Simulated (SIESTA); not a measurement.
CuO (Tenorite):

```
Cu O
1.0
     2.34185   -1.71130    0.00000
     2.34185    1.71130    0.00000
    -0.85003    0.00000    5.05787
Cu O
2 2
Direct
  0.50000 0.00000 0.50000
  0.00000 0.50000 0.00000
  0.41840 0.58160 0.75000
  0.58160 0.41840 0.25000
```

Base run:

- Program: SIESTA 5.4.2
- Functional: PBE
- Potentials or basis: PseudoDojo 0.4 standard (PBE files)
- Basis: SZ (energy shift 0.003 Ry)
- Grid cutoff: 800 Ry
- Energy shift: 0.003 Ry
- k mesh: 10 × 10 × 5
- Occupations: fermi-dirac, width 0.05 eV
- Spin: no spin polarisation

Its results: band gap on the k mesh none (metal or under the smearing width); pressure 14.1 GPa; largest force 0.037 eV/Å.

Problem. The run is repeated on the same cell with these changes: basis from SZ (energy shift 0.003 Ry) to SZP (energy shift 0.003 Ry). What comes out?

Solution. Band gap on the k mesh none (metal or under the smearing width); pressure 9.3 GPa; largest force 0.042 eV/Å.

Caveats: short orbitals over semicore shells can move pressures by several GPa; the basis of atomic orbitals isn't converged, which shifts pressures, moduli and gaps; the run has no spin polarisation; semilocal functionals often make such compounds metallic where correlation or magnetic order opens a gap, which also shifts bond lengths; the basis has no polarisation orbitals (some runs).

Cost: of two timed runs behind this (PBE single point; inputs of 4 atoms), the shorter needed 13 s of wall time and the longer 35 s, on one thread of Intel Xeon 6975P-C (Granite Rapids). Launch command of the longer: `siesta < CuO.fdf > CuO.out 2>&1`. The hosts were shared, so the times are rough.
